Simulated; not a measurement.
# ZrB: one contact scaled

An exercise on one series of results from a longer session: the logs are not shown, and one member is left open.

Computed with an electronic-structure code (DFT PBE, with the methods named in each step, unless a step's input says otherwise).

## Starting point

The structure is cubic, space group Fm-3m (No. 225). Conventional cell: a = 4.650 Å, b = 4.650 Å, c = 4.650 Å, α = 90.00°, β = 90.00°, γ = 90.00°. Zr (site symmetry m-3m) has 6 B at 2.33 Å as nearest neighbours. B (site symmetry m-3m) has 6 Zr at 2.33 Å as nearest neighbours.

Coordinates:

```
CELL_PARAMETERS angstrom
0.00000 2.32500 2.32500
2.32500 0.00000 2.32500
2.32500 2.32500 0.00000
ATOMIC_POSITIONS crystal
Zr 0.00000 0.00000 0.00000
B 0.50000 0.50000 0.50000
```

Atoms are numbered in the order of the input: Zr1, B2.

Set-up of the first run:

The input, input.yaml:

```yaml
crystal:
  lattice:
    - [0.0, 2.325, 2.325]
    - [2.325, 0.0, 2.325]
    - [2.325, 2.325, 0.0]
  atoms:
    - { symbol: Zr, position: [0.0, 0.0, 0.0] }
    - { symbol: B, position: [0.5, 0.5, 0.5] }
kpoints:
  mp_grid: { grid: [11, 11, 11] }
scf:
  occupations: { method: fermi_dirac, width: 0.05 }
hamiltonian:
  xc: pbe
  pseudopotentials: { kind: all_electron, lapw: { basis_error: 0.001 } }
output:
  forces: true
  stress: true
  eigenvalues: true
  populations: true
```

Run with:

```bash
$ dft run input.yaml --threads 1 --pin off --max-ram 2048MiB --backend cpu --events-out ev --progress --plain --runs-dir out
```

Steps of the session up to this table: The bond as given, LAPW; Shortest bond scaled by 1, crystal datasets; Shortest bond scaled by 1.1, LAPW; Shortest bond scaled by 0.88, LAPW; Shortest bond scaled by 0.76, LAPW; Shortest bond scaled by 0.58, LAPW; Shortest bond scaled by 0.58, crystal datasets.

One table of the session follows, with a row left open; its other results are not shown here.

| method | length (Å) | force along the bond (eV/Å) | pressure (GPa) | largest force (eV/Å) |
| --- | --- | --- | --- | --- |
| LAPW | 1.349 | ? | ? | ? |
| LAPW | 1.767 | 10.332 | 53.40 | 10.332 |
| LAPW | 2.046 | 3.632 | 39.45 | 3.632 |
| LAPW | 2.325 | 0.000 | 34.90 | 0.000 |
| LAPW | 2.558 | -2.834 | 38.00 | 2.834 |
| PAW | 1.349 | 41.192 | 118.17 | 41.192 |
| PAW | 1.767 | 10.369 | 53.49 | 10.369 |
| PAW | 2.046 | 3.634 | 39.41 | 3.634 |
| PAW | 2.325 | 0.000 | 34.85 | 0.000 |
| PAW | 2.558 | -2.835 | 37.96 | 2.836 |
| PAW (cutoff 800 eV) | 1.349 | 41.176 | 118.12 | 41.176 |
| crystal datasets | 1.349 | 41.066 | 117.82 | 41.066 |
| crystal datasets | 2.325 | 0.000 | 34.90 | 0.000 |

Estimate the missing values for LAPW, 1.349.

As computed: force along the bond (eV/Å): 41.064; pressure (GPa): 117.82; largest force (eV/Å): 41.064. In the column «force along the bond (eV/Å)» it lies between PAW, 1.767 (10.369) and crystal datasets, 1.349 (41.066).

To keep in mind: Warnings in the runs' records: gradients without spin orbit, crystal datasets made.

Run times: 13 timed runs behind this (inputs of 2 atoms) needed 1.7 s to 2.7 min of wall time each (median 8.5 s), on one thread of Arm Neoverse V1. The hosts were shared, and the program was a development build.
